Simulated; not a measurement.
Input and command of a plane-wave DFT calculation:

```yaml
crystal:
  lattice:
    - [2.9764078218, 0.0, 0.0]
    - [0.0, 2.9764078218, 0.0]
    - [0.0, 0.0, 27.9292234653]
  atoms:
    - { symbol: Ru, position: [0.5, 0.5, 0.3043407207] }
    - { symbol: Al, position: [0.0, 0.0, 0.3576255503] }
    - { symbol: Ru, position: [0.5, 0.5, 0.4109103798] }
    - { symbol: Al, position: [0.0, 0.0, 0.4633640873] }
    - { symbol: Ru, position: [0.5, 0.5, 0.5161545893] }
    - { symbol: Al, position: [0.0, 0.0, 0.5690027734] }
    - { symbol: Ru, position: [0.5, 0.5, 0.6191409097] }
    - { symbol: C, position: [0.0, 0.0, 0.644920359] }
basis:
  ecutwfc: 420
kpoints:
  mp_grid: { grid: [10, 10, 1] }
hamiltonian:
  xc: pbesol
scf:
  occupations: { method: gaussian, width: 0.1 }
output:
  forces: true
  eigenvalues: true
  write_density: true
  write_potential: true
  elf: true
  volumetric_format: npy
relax:
  adjacent_minimum: "off"
  f_tol: 0.03
  max_steps: 70
  constraints: [{ sites: [0, 1, 2] }]
efield:
  axis: 3
  dipole_correction: true
  ramp_width: 0.04
```

```bash
dft run input.yaml --threads 2 --pin off --max-ram 5120MiB --backend cpu --events-out ev --progress --plain --runs-dir out
```

Processor: Intel(R) Xeon(R) Platinum 8375C CPU @ 2.90GHz (Ice Lake), 2 threads, on a host shared with other jobs.

**Question.** How long does it run, and how much memory does it take?

**Answer.** About 60 s on 2 threads of Intel(R) Xeon(R) Platinum 8375C CPU @ 2.90GHz (Ice Lake), with other jobs on the host, peak memory 0.6 GiB. It solves 47 bands at 21 k points (the mesh reduced by symmetry) with about 4697 plane waves, in 35 SCF iterations over 6 ionic steps.
